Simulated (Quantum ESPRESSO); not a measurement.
WO3: dielectric tensor and Born charges under several settings

```
CELL_PARAMETERS angstrom
3.80620 0.00000 0.00000
0.00000 3.80620 0.00000
0.00000 0.00000 3.80620
ATOMIC_POSITIONS crystal
W 0.00000 0.00000 0.00000
O 0.50000 0.00000 0.00000
O 0.00000 0.50000 0.00000
O 0.00000 0.00000 0.50000
```

The cell comes from a database or a generator and needn't be the stable form of this composition.

All runs used Quantum ESPRESSO 7.5; k mesh 6 × 6 × 6, shifted; given cell; no spin polarisation; cutoff 762 eV; occupations smeared at first, fixed for the response.

```csv
level,potentials,pressure (GPa),sum of the Born charges (e)
LDA,GBRV 1.5 LDA,-3.8,0.07
PBEsol,GBRV 1.5 PBEsol,0.5,0.07
WC,GBRV 1.5 PBE,1.9,0.07
BLYP,GBRV 1.5 PBE,?,?
AM05,GBRV 1.5 PBE,1.5,0.07
```

Question: What stands in the row left open?

Answer: Pressure 11.0 GPa; sum of the Born charges 0.06 e.

Caveats: the potentials were made for another functional, which shifts forces and pressure (some runs); the cell is more than 3 GPa from zero pressure, which shifts response properties (some runs).

For the row left open. Caveat: the mesh is thin for the dielectric tensor, Born charges and intensities, which usually come out too large; the potentials were made for another functional, which shifts forces and pressure; the cell is more than 3 GPa from zero pressure, which shifts response properties; the Born charges break their sum rule by 0.06 e, a sign of too thin a mesh.

Time and hardware: 5 timed runs behind this (inputs of 4 atoms) took 3.4 to 3.9 min of wall time each (median 3.6 min), on one thread of Arm Neoverse V2. The hosts were shared, so the times are rough.
